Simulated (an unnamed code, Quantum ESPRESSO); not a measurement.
This is a calculation of TiAu for Quantum ESPRESSO 7.5. The cell is a database's computed one, not the measured one.

Contents of pw.in:

```
&CONTROL
  calculation = 'scf'
  prefix = 'pwscf'
  outdir = './tmp'
  pseudo_dir = './pseudo'
  tprnfor = .true.
  tstress = .true.
  disk_io = 'low'
/
&SYSTEM
  ibrav = 0
  celldm(1) = 8
  nat = 4
  ntyp = 2
  ecutwfc = 45
  ecutrho = 360
  nbnd = 32
  occupations = 'smearing'
  smearing = 'fd'
  degauss = 0.00367493
/
&ELECTRONS
  conv_thr = 8d-10
  electron_maxstep = 120
  mixing_beta = 0.5
/
ATOMIC_SPECIES
Au   196.9666 au_pbesol_v1.uspp.F.UPF
Ti    47.8670 ti_pbesol_v1.4.uspp.F.UPF
CELL_PARAMETERS alat
  1.0901526168627   0.0000000000000   0.0000000000000
  0.0000000000000   0.6980635076285   0.0000000000000
  0.0000000000000   0.0000000000000   1.1686805710032
ATOMIC_POSITIONS crystal
Au     0.7500000000    0.5000000000    0.6758895200
Au     0.2500000000    0.5000000000    0.3241104800
Ti     0.7500000000    0.0000000000    0.1798094900
Ti     0.2500000000    0.0000000000    0.8201905100
K_POINTS automatic
6 9 6 0 0 0
```

The input pp_density.in:

```
&INPUTPP
  prefix = 'pwscf'
  outdir = './tmp'
  filplot = 'density.dat'
  plot_num = 0
/
&PLOT
  nfile = 1
  filepp(1) = 'density.dat'
  iflag = 3
  output_format = 6
  fileout = 'density.cube'
/
```

pp_potential.in

```
&INPUTPP
  prefix = 'pwscf'
  outdir = './tmp'
  filplot = 'potential.dat'
  plot_num = 11
/
&PLOT
  nfile = 1
  filepp(1) = 'potential.dat'
  iflag = 3
  output_format = 6
  fileout = 'potential.cube'
/
```

Potentials or basis: GBRV 1.5 PBEsol.

Command:

```bash
$ OMP_NUM_THREADS=1 mpirun -n 2 pw.x -nk 2 -in pw.in > pw.out
$ OMP_NUM_THREADS=1 mpirun -n 1 pp.x -in pp_density.in > pp_density.out
$ OMP_NUM_THREADS=1 mpirun -n 1 pp.x -in pp_potential.in > pp_potential.out
```

**Question.** What does the same run look like in the unnamed code? Potentials or basis there: all-electron LAPW, scalar-relativistic.

**Answer.** As run (cutoffs and basis follow the program's own potentials, and thresholds, step limits or extra output files can differ):

input.yaml

```yaml
crystal:
  lattice:
    - [4.61507137, 0.0, 0.0]
    - [0.0, 2.9551944, 0.0]
    - [0.0, 0.0, 4.947513]
  atoms:
    - { symbol: Au, position: [0.75, 0.5, 0.67588952] }
    - { symbol: Au, position: [0.25, 0.5, 0.32411048] }
    - { symbol: Ti, position: [0.75, 0.0, 0.17980949] }
    - { symbol: Ti, position: [0.25, 0.0, 0.82019051] }
kpoints:
  mp_grid: { grid: [6, 9, 6] }
scf:
  occupations: { method: fermi_dirac, width: 0.05 }
hamiltonian:
  xc: pbesol
  pseudopotentials: { kind: all_electron, lapw: { basis_error: 0.001 } }
output:
  forces: true
  stress: true
  eigenvalues: true
  populations: true
```

Potentials or basis: all-electron LAPW, scalar-relativistic.

Run with:

```sh
$ dft run input.yaml --threads 2 --pin off --max-ram 8192MiB --backend cpu --events-out ev --progress --plain --runs-dir out
```

Both were run:

|  | Quantum ESPRESSO | unnamed code |
| --- | --- | --- |
| Pressure | -6.2 GPa | -5.9 GPa |
| Largest force | 0.338 eV/Å | 0.330 eV/Å |

Where the unnamed code's input types no cutoff or centring, it takes its own default and a Γ-centred mesh.

Pressure is positive in compression.

Wall-clock with 4 atoms in the input: PBEsol single point in the unnamed code, 58 s on 2 threads, on Arm Neoverse V2. Time covers all that its run computed. The hosts were shared with other jobs. The unnamed code was a development build.
